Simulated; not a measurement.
**CdBr2 (R-3m), comparing deformations**

Level of theory: DFT PBEsol, scalar-relativistic, plane waves, PAW. Cutoff 420 eV, Γ-centred 6×6×6 k-points, Gaussian smearing of 0.05 eV. No spin polarisation. Energies are free energies at this smearing, counted from the undisturbed cell; pressure is positive in compression.

Reference structure (as given, not relaxed at this level; it stands at 0.6 GPa, and it needn't be the usual structure):

```yaml
crystal:
  lattice:
    - [1.97500, 1.14027, 6.22333]
    - [-1.97500, 1.14027, 6.22333]
    - [0.00000, -2.28053, 6.22333]
  atoms:
    - { symbol: Cd, position: [0.00000, 0.00000, 0.00000] }
    - { symbol: Br, position: [0.25000, 0.25000, 0.25000] }
    - { symbol: Br, position: [0.75000, 0.75000, 0.75000] }
```

The cell holds layers and no dispersion correction was added, so their binding is poorly described.

The cell is strained by ε times a Voigt pattern (xx, yy, zz, yz, xz, xy; engineering shear) with fractional coordinates fixed. τ = (1/V0) dE/dε comes from the stress tensor. Of each scan, only the three points used here are listed.

| pattern | ε | τ (GPa) |
| --- | --- | --- |
| (1, 1, 0, 0, 0, 0) | -0.0150 | -4.66 |
| (1, 1, 0, 0, 0, 0) | 0.0000 | -1.20 |
| (1, 1, 0, 0, 0, 0) | 0.0150 | 1.85 |
| (0, 0, 1, 0, 0, 0) | -0.0150 | -1.59 |
| (0, 0, 1, 0, 0, 0) | 0.0000 | -0.67 |
| (0, 0, 1, 0, 0, 0) | 0.0150 | 0.21 |
| (0, 0, 0, 1, 0, 0) | -0.0100 | -0.179 |
| (0, 0, 0, 1, 0, 0) | 0.0000 | 0.000 |
| (0, 0, 0, 1, 0, 0) | 0.0100 | 0.179 |

Which constants do the scans give, and which deformation costs least for the same size of strain tensor?

The slope dτ/dε at zero (parabola through three points) is pᵀCp: (1, 1, 0, 0, 0, 0) gives C11 + C22 + 2 C12 = 217 GPa; (0, 0, 1, 0, 0, 0) gives C33 = 60 GPa; (0, 0, 0, 1, 0, 0) gives C44 = 17.9 GPa. The size of the strain tensor, ε:ε, is ε² times 2.0, 1.0, 0.5. Per unit of it the stiffnesses are 108, 60, 35.8 GPa, so (0, 0, 0, 1, 0, 0) is the softest of these: at ε:ε = (1 %)² the quadratic term costs 0.31 meV/atom against 0.95 for the stiffest. These are clamped-ion values. The starting stress shifts them by about its own size.

Forces appear on the atoms along this scan, and letting them relax would lower the energy and soften the response.

Run times: 33 of the runs behind this (PBEsol single point; inputs of 3 atoms) took 2.9 to 9.3 s of wall time each (median 3.3 s), on one thread of Arm Neoverse V1. Launch command: `dft run input.yaml --threads 1 --pin off --max-ram 2560MiB --backend cpu --events-out ev --progress --plain --runs-dir out`. The hosts were shared with other jobs. The program was a development build.
